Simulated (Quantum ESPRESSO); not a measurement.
# Fe (P-1) in Quantum ESPRESSO: further runs

One crystal, Fe, is run at these levels: LDA; tasks: single point, equation of state.

Program: Quantum ESPRESSO 7.5. These are calculated values, not measurements. Logs are shortened: lines on timing, memory, paths and dates and some standing lists are left out, and cuts for length are marked.

### Step 1. The crystal as given

The typed cell holds 2 atoms: a = 2.415 Å, b = 2.647 Å, c = 4.273 Å, α = 89.96°, β = 89.90°, γ = 63.01°.

This isn't the form of Fe at room conditions, which is bcc.

### Step 2. Single point, LDA, collinear spin, ferromagnetic start, 11.44 Å³/atom

File pw.in:

```
&CONTROL
  calculation = 'scf'
  prefix = 'pwscf'
  outdir = './tmp'
  pseudo_dir = './pseudo'
  tstress = .true.
  disk_io = 'nowf'
/
&SYSTEM
  ibrav = 0
  nat = 2
  ntyp = 1
  ecutwfc = 56
  ecutrho = 448
  nbnd = 27
  occupations = 'smearing'
  smearing = 'fd'
  degauss = 0.00367493
  nspin = 2
  starting_magnetization(1) = 0.1875
/
&ELECTRONS
  conv_thr = 4d-10
  electron_maxstep = 120
  mixing_beta = 0.3
/
ATOMIC_SPECIES
Fe    55.8450 fe_lda_v1.5.uspp.F.UPF
CELL_PARAMETERS angstrom
   2.3660663217    0.0000000000    0.0000000000
   1.1767337509    2.3105242992    0.0000000000
   0.0071095420   -0.0001576676    4.1858564258
ATOMIC_POSITIONS crystal
Fe     0.1369953700    0.2294846600    0.2499991000
Fe     0.8630046300    0.7705153400    0.7500009000
K_POINTS automatic
8 8 4 0 0 0
```

Potentials or basis: GBRV 1.5 LDA.

Launch:

```bash
$ OMP_NUM_THREADS=1 mpirun -n 2 pw.x -nk 2 -in pw.in > pw.out
```

pw.out:

```text
This program is part of the open-source Quantum ESPRESSO suite
     for quantum simulation of materials; please cite
[... 13 lines left out ...]
     --------------------
     sticks:   dense  smooth     PW     G-vecs:    dense   smooth      PW
     Sum         693     347    119                24739     8749    1719

     Using Slab Decomposition

     bravais-lattice index     =            0
     lattice parameter (alat)  =       4.4712  a.u.
     unit-cell volume          =     154.4253 (a.u.)^3
     number of atoms/cell      =            2
     number of atomic types    =            1
     number of electrons       =        32.00
     number of Kohn-Sham states=           27
     kinetic-energy cutoff     =      56.0000  Ry
     charge density cutoff     =     448.0000  Ry
     scf convergence threshold =      4.0E-10
     mixing beta               =       0.3000
     number of iterations used =            8  plain     mixing
     Exchange-correlation=  SLA  PZ   NOGX NOGC
                           (   1   1   0   0   0   0   0)

     celldm(1)=   4.471217  celldm(2)=   0.000000  celldm(3)=   0.000000
     celldm(4)=   0.000000  celldm(5)=   0.000000  celldm(6)=   0.000000

     crystal axes: (cart. coord. in units of alat)
               a(1) = (   1.000000   0.000000   0.000000 )
               a(2) = (   0.497338   0.976526   0.000000 )
               a(3) = (   0.003005  -0.000067   1.769120 )

     reciprocal axes: (cart. coord. in units 2 pi/alat)
               b(1) = (  1.000000 -0.509293 -0.001718 )
               b(2) = ( -0.000000  1.024039  0.000039 )
               b(3) = (  0.000000  0.000000  0.565253 )

     PseudoPot. # 1 for Fe read from file:
     fe_lda_v1.5.uspp.F.UPF
     Pseudo is Ultrasoft + core correction, Zval = 16.0
     Generated by new atomic code, or converted to UPF format
     Using radial grid of  861 points,  6 beta functions with:
                l(1) =   0
                l(2) =   0
                l(3) =   1
                l(4) =   1
                l(5) =   2
                l(6) =   2
     Q(r) pseudized with  8 coefficients,  rinner =    1.000   1.000   1.000
                                                       1.000   1.000

     atomic species   valence    mass     pseudopotential
     Fe               16.00    55.84500     Fe( 1.00)

     Starting magnetic structure
     atomic species   magnetization
     Fe              0.188

      2 Sym. Ops., with inversion, found

   Cartesian axes

     site n.     atom                  positions (alat units)
         1        Fe     tau(   1) = (   0.2518779   0.2240810   0.4422785  )
         2        Fe     tau(   2) = (   1.2484645   0.7523780   1.3268420  )

     number of k points=   132  Fermi-Dirac smearing, width (Ry)=  0.0037

     Number of k-points >= 100: set verbosity='high' to print them.

     Dense  grid:    24739 G-vectors     FFT dimensions: (  32,  36,  54)

     Smooth grid:     8749 G-vectors     FFT dimensions: (  24,  24,  40)

     Check: negative core charge=   -0.000042
     Generating pointlists ...
     new r_m :   0.4125 (alat units)  1.8444 (a.u.) for type    1

     Initial potential from superposition of free atoms

     starting charge      30.0000, renormalised to      32.0000
     Starting wfcs are   26 randomized atomic wfcs +    1 random wfcs

     Self-consistent Calculation

     iteration #  1     ecut=    56.00 Ry     beta= 0.30
     Davidson diagonalization with overlap
     ethr =  1.00E-02,  avg # of iterations =  4.8

     total energy              =    -499.52946320 Ry
     estimated scf accuracy    <       5.06507903 Ry

     total magnetization       =     2.96 Bohr mag/cell
     absolute magnetization    =     3.01 Bohr mag/cell

     iteration #  2     ecut=    56.00 Ry     beta= 0.30
     Davidson diagonalization with overlap
     ethr =  1.00E-02,  avg # of iterations =  2.0

     total energy              =    -500.55921639 Ry
     estimated scf accuracy    <       0.14047740 Ry

     total magnetization       =     5.03 Bohr mag/cell
     absolute magnetization    =     5.06 Bohr mag/cell

     iteration #  3     ecut=    56.00 Ry     beta= 0.30
     Davidson diagonalization with overlap
     ethr =  4.39E-04,  avg # of iterations =  1.5

     total energy              =    -500.58304002 Ry
     estimated scf accuracy    <       0.00724759 Ry

     total magnetization       =     4.86 Bohr mag/cell
     absolute magnetization    =     4.91 Bohr mag/cell

     iteration #  4     ecut=    56.00 Ry     beta= 0.30
     Davidson diagonalization with overlap
     ethr =  2.26E-05,  avg # of iterations =  3.1

     total energy              =    -500.58382282 Ry
     estimated scf accuracy    <       0.00058029 Ry

     total magnetization       =     4.85 Bohr mag/cell
     absolute magnetization    =     4.92 Bohr mag/cell

     iteration #  5     ecut=    56.00 Ry     beta= 0.30
     Davidson diagonalization with overlap
     ethr =  1.81E-06,  avg # of iterations =  2.7

     total energy              =    -500.58392380 Ry
     estimated scf accuracy    <       0.00006103 Ry

     total magnetization       =     4.84 Bohr mag/cell
     absolute magnetization    =     4.92 Bohr mag/cell

     iteration #  6     ecut=    56.00 Ry     beta= 0.30
     Davidson diagonalization with overlap
     ethr =  1.91E-07,  avg # of iterations =  1.5

     total energy              =    -500.58393712 Ry
     estimated scf accuracy    <       0.00001962 Ry

     total magnetization       =     4.84 Bohr mag/cell
     absolute magnetization    =     4.93 Bohr mag/cell

     iteration #  7     ecut=    56.00 Ry     beta= 0.30
     Davidson diagonalization with overlap
     ethr =  6.13E-08,  avg # of iterations =  1.9

     total energy              =    -500.58394201 Ry
     estimated scf accuracy    <       0.00000317 Ry

     total magnetization       =     4.84 Bohr mag/cell
     absolute magnetization    =     4.93 Bohr mag/cell

     iteration #  8     ecut=    56.00 Ry     beta= 0.30
     Davidson diagonalization with overlap
     ethr =  9.91E-09,  avg # of iterations =  1.5

     total energy              =    -500.58394280 Ry
     estimated scf accuracy    <       0.00000032 Ry

     total magnetization       =     4.84 Bohr mag/cell
     absolute magnetization    =     4.94 Bohr mag/cell

     iteration #  9     ecut=    56.00 Ry     beta= 0.30
     Davidson diagonalization with overlap
     ethr =  1.01E-09,  avg # of iterations =  1.1

     total energy              =    -500.58394284 Ry
     estimated scf accuracy    <       0.00000020 Ry

     total magnetization       =     4.85 Bohr mag/cell
     absolute magnetization    =     4.94 Bohr mag/cell

     iteration # 10     ecut=    56.00 Ry     beta= 0.30
     Davidson diagonalization with overlap
     ethr =  6.23E-10,  avg # of iterations =  1.5

     total energy              =    -500.58394294 Ry
     estimated scf accuracy    <       0.00000002 Ry

     total magnetization       =     4.85 Bohr mag/cell
     absolute magnetization    =     4.94 Bohr mag/cell

     iteration # 11     ecut=    56.00 Ry     beta= 0.30
     Davidson diagonalization with overlap
     ethr =  5.66E-11,  avg # of iterations =  1.0

     total energy              =    -500.58394294 Ry
     estimated scf accuracy    <          6.7E-09 Ry

     total magnetization       =     4.85 Bohr mag/cell
     absolute magnetization    =     4.94 Bohr mag/cell

     iteration # 12     ecut=    56.00 Ry     beta= 0.30
     Davidson diagonalization with overlap
     ethr =  2.09E-11,  avg # of iterations =  2.0

     Magnetic moment per site  (integrated on atomic sphere of radius R)
     atom   1 (R=0.413)  charge= 14.1968  magn=  2.4020
     atom   2 (R=0.413)  charge= 14.1968  magn=  2.4020

     End of self-consistent calculation

     Number of k-points >= 100: set verbosity='high' to print the bands.

     the Fermi energy is    17.7783 ev

!    total energy              =    -500.58394294 Ry
     estimated scf accuracy    <          4.8E-11 Ry
     smearing contrib. (-TS)   =      -0.00142328 Ry
     internal energy E=F+TS    =    -500.58251966 Ry

     The total energy is F=E-TS. E is the sum of the following terms:
     one-electron contribution =    -229.42442212 Ry
     hartree contribution      =     133.49256053 Ry
     xc contribution           =     -57.70545547 Ry
     ewald contribution        =    -346.94520259 Ry

     total magnetization       =     4.85 Bohr mag/cell
     absolute magnetization    =     4.94 Bohr mag/cell

     convergence has been achieved in  12 iterations

     Computing stress (Cartesian axis) and pressure

          total   stress  (Ry/bohr**3)                   (kbar)     P=      -93.17
  -0.00062452  -0.00001688   0.00000469          -91.87       -2.48        0.69
  -0.00001688  -0.00066992   0.00000001           -2.48      -98.55        0.00
   0.00000469   0.00000001  -0.00060573            0.69        0.00      -89.11

=------------------------------------------------------------------------------=
   JOB DONE.
=------------------------------------------------------------------------------=
```

It took 34 s on 2 MPI ranks of Intel Xeon 6975P-C (Granite Rapids), shared host; peak memory 0.32 GiB.

Results:

| Item | Value |
| --- | --- |
| Free energy | -6810.7915 eV |
| Pressure | -9.3 GPa |
| Band gap on the k mesh | none (metal or under the smearing width) |
| Net moment | 4.85 μB per cell |
| Absolute moment | 4.94 μB per cell |
| Site moments | Fe +2.40 μB |
| Valence electrons inside the program's atomic spheres | Fe 14.20 |

Caveat: the k mesh is coarse (spacing up to 0.38 Å⁻¹), so the values aren't converged.

### Step 3. Single point, LDA, collinear spin, ferromagnetic start, 11.69 Å³/atom

pw.in: that of step 2 with these lines changed.

```diff
@@ -29,5 +29,5 @@
 CELL_PARAMETERS angstrom
-   2.3660663217    0.0000000000    0.0000000000
-   1.1767337509    2.3105242992    0.0000000000
-   0.0071095420   -0.0001576676    4.1858564258
+   2.3827293096    0.0000000000    0.0000000000
+   1.1850208813    2.3267961332    0.0000000000
+   0.0071596109   -0.0001587780    4.2153352592
 ATOMIC_POSITIONS crystal
```

Potentials or basis: GBRV 1.5 LDA.

Launch:

```bash
$ OMP_NUM_THREADS=1 mpirun -n 2 pw.x -nk 2 -in pw.in > pw.out
```

Run time: 35 s. Hardware: 2 MPI ranks of Intel Xeon 6975P-C (Granite Rapids), shared host; peak memory 0.32 GiB.

The run converged. Its results:

```
Free energy                                           : -6810.7585 eV
Pressure                                              : -12.5 GPa
Band gap on the k mesh                                : none (metal or under the smearing width)
Net moment                                            : 4.93 μB per cell
Absolute moment                                       : 5.04 μB per cell
Site moments                                          : Fe +2.45 μB
Valence electrons inside the program's atomic spheres : Fe 14.22
```

Caveat: the k mesh is coarse (spacing up to 0.37 Å⁻¹), so the values aren't converged.

### Step 4. Single point, LDA, collinear spin, ferromagnetic start, 11.93 Å³/atom

pw.in: that of step 3 with these lines changed.

```diff
@@ -29,5 +29,5 @@
 CELL_PARAMETERS angstrom
-   2.3827293096    0.0000000000    0.0000000000
-   1.1850208813    2.3267961332    0.0000000000
-   0.0071596109   -0.0001587780    4.2153352592
+   2.3991624448    0.0000000000    0.0000000000
+   1.1931936974    2.3428435102    0.0000000000
+   0.0072089890   -0.0001598730    4.2444074556
 ATOMIC_POSITIONS crystal
```

Launch:

```bash
$ OMP_NUM_THREADS=1 mpirun -n 2 pw.x -nk 2 -in pw.in > pw.out
```

Run time: 35 s. Hardware: 2 MPI ranks of Intel Xeon 6975P-C (Granite Rapids), shared host; peak memory 0.32 GiB.

Results (log left out):

```yaml
Free_energy: -6810.7158 eV
Pressure: -15.5 GPa
Band_gap_on_the_k_mesh: none (metal or under the smearing width)
Net_moment: 5.00 μB per cell
Absolute_moment: 5.11 μB per cell
Site_moments: Fe +2.49 μB
Valence_electrons_inside_the_program's_atomic_spheres: Fe 14.23
```

Caveat: the k mesh is coarse (spacing up to 0.37 Å⁻¹), so the values aren't converged.

### Step 5. Single point, LDA, collinear spin, ferromagnetic start, 12.17 Å³/atom

pw.in: that of step 4 with these lines changed.

```diff
@@ -29,5 +29,5 @@
 CELL_PARAMETERS angstrom
-   2.3991624448    0.0000000000    0.0000000000
-   1.1931936974    2.3428435102    0.0000000000
-   0.0072089890   -0.0001598730    4.2444074556
+   2.4153734936    0.0000000000    0.0000000000
+   1.2012560615    2.3586740141    0.0000000000
+   0.0072576999   -0.0001609533    4.2730867543
 ATOMIC_POSITIONS crystal
```

Launch:

```bash
$ OMP_NUM_THREADS=1 mpirun -n 2 pw.x -nk 2 -in pw.in > pw.out
```

It took 38 s on 2 MPI ranks of Intel Xeon 6975P-C (Granite Rapids), shared host; peak memory 0.34 GiB.

The run converged. Its results:

| Property | Result |
| --- | --- |
| Free energy | -6810.6650 eV |
| Pressure | -18.0 GPa |
| Band gap on the k mesh | none (metal or under the smearing width) |
| Net moment | 5.08 μB per cell |
| Absolute moment | 5.20 μB per cell |
| Site moments | Fe +2.53 μB |
| Valence electrons inside the program's atomic spheres | Fe 14.25 |

Caveat: the k mesh is coarse (spacing up to 0.37 Å⁻¹), so the values aren't converged.

### Step 6. Single point, LDA, collinear spin, ferromagnetic start, 12.42 Å³/atom

pw.in: that of step 5 with these lines changed.

```diff
@@ -29,5 +29,5 @@
 CELL_PARAMETERS angstrom
-   2.4153734936    0.0000000000    0.0000000000
-   1.2012560615    2.3586740141    0.0000000000
-   0.0072576999   -0.0001609533    4.2730867543
+   2.4313698107    0.0000000000    0.0000000000
+   1.2092116315    2.3742948270    0.0000000000
+   0.0073057655   -0.0001620192    4.3013861668
 ATOMIC_POSITIONS crystal
```

Potentials or basis: GBRV 1.5 LDA.

Launch:

```bash
$ OMP_NUM_THREADS=1 mpirun -n 2 pw.x -nk 2 -in pw.in > pw.out
```

It took 35 s on 2 MPI ranks of Intel Xeon 6975P-C (Granite Rapids), shared host; peak memory 0.34 GiB.

Results (log left out):

```
Free energy                                           : -6810.6073 eV
Pressure                                              : -20.0 GPa
Band gap on the k mesh                                : none (metal or under the smearing width)
Net moment                                            : 5.16 μB per cell
Absolute moment                                       : 5.29 μB per cell
Site moments                                          : Fe +2.57 μB
Valence electrons inside the program's atomic spheres : Fe 14.27
```

Caveat: the k mesh is coarse (spacing up to 0.37 Å⁻¹), so the values aren't converged.

### Step 7. Single point, LDA, collinear spin, ferromagnetic start, 12.66 Å³/atom

pw.in: that of step 6 with these lines changed.

```diff
@@ -29,5 +29,5 @@
 CELL_PARAMETERS angstrom
-   2.4313698107    0.0000000000    0.0000000000
-   1.2092116315    2.3742948270    0.0000000000
-   0.0073057655   -0.0001620192    4.3013861668
+   2.4471583688    0.0000000000    0.0000000000
+   1.2170638751    2.3897127579    0.0000000000
+   0.0073532069   -0.0001630713    4.3293180285
 ATOMIC_POSITIONS crystal
```

Launch:

```bash
$ OMP_NUM_THREADS=1 mpirun -n 2 pw.x -nk 2 -in pw.in > pw.out
```

It took 35 s on 2 MPI ranks of Intel Xeon 6975P-C (Granite Rapids), shared host; peak memory 0.34 GiB.

The run converged. Its results:

| Property | Result |
| --- | --- |
| Free energy | -6810.5437 eV |
| Pressure | -21.9 GPa |
| Band gap on the k mesh | none (metal or under the smearing width) |
| Net moment | 5.23 μB per cell |
| Absolute moment | 5.36 μB per cell |
| Site moments | Fe +2.61 μB |
| Valence electrons inside the program's atomic spheres | Fe 14.29 |

Caveat: the k mesh is coarse (spacing up to 0.36 Å⁻¹), so the values aren't converged.

### Step 8. Single point, LDA, collinear spin, ferromagnetic start, 12.90 Å³/atom

pw.in: that of step 7 with these lines changed.

```diff
@@ -29,5 +29,5 @@
 CELL_PARAMETERS angstrom
-   2.4471583688    0.0000000000    0.0000000000
-   1.2170638751    2.3897127579    0.0000000000
-   0.0073532069   -0.0001630713    4.3293180285
+   2.4627457850    0.0000000000    0.0000000000
+   1.2248160833    2.4049342687    0.0000000000
+   0.0074000439   -0.0001641100    4.3568940460
 ATOMIC_POSITIONS crystal
```

Launch:

```bash
$ OMP_NUM_THREADS=1 mpirun -n 2 pw.x -nk 2 -in pw.in > pw.out
```

It took 35 s on 2 MPI ranks of Intel Xeon 6975P-C (Granite Rapids), shared host; peak memory 0.34 GiB.

Results (log left out):

```yaml
Free_energy: -6810.4744 eV
Pressure: -23.7 GPa
Band_gap_on_the_k_mesh: none (metal or under the smearing width)
Net_moment: 5.29 μB per cell
Absolute_moment: 5.43 μB per cell
Site_moments: Fe +2.64 μB
Valence_electrons_inside_the_program's_atomic_spheres: Fe 14.30
```

Caveat: the k mesh is coarse (spacing up to 0.36 Å⁻¹), so the values aren't converged.

### Step 9. Equation of state, LDA, collinear spin, ferromagnetic start

Potentials or basis: GBRV 1.5 LDA.

This step only gathers the single runs of the series.

What came out:

```yaml
Equilibrium_volume: "10.90 Å³/atom (rough: see the caveat)"
Bulk_modulus_at_fixed_shape_and_positions: 217 GPa (rough)
```

Energy against volume, from the lowest point:
```tsv
volume (Å³/atom)	energy (meV/atom)
11.442	0.00
11.685	16.52
11.929	37.83
12.172	63.27
12.415	92.08
12.659	123.91
12.902	158.53
```

Caveat: the k mesh is coarse (spacing up to 0.37 Å⁻¹), so the values aren't converged; the minimum lies near or beyond the end of the volumes run; the cell was scaled at fixed shape and fractional positions, which overstates the stiffness of a crystal with free parameters, most of all of layers and chains.
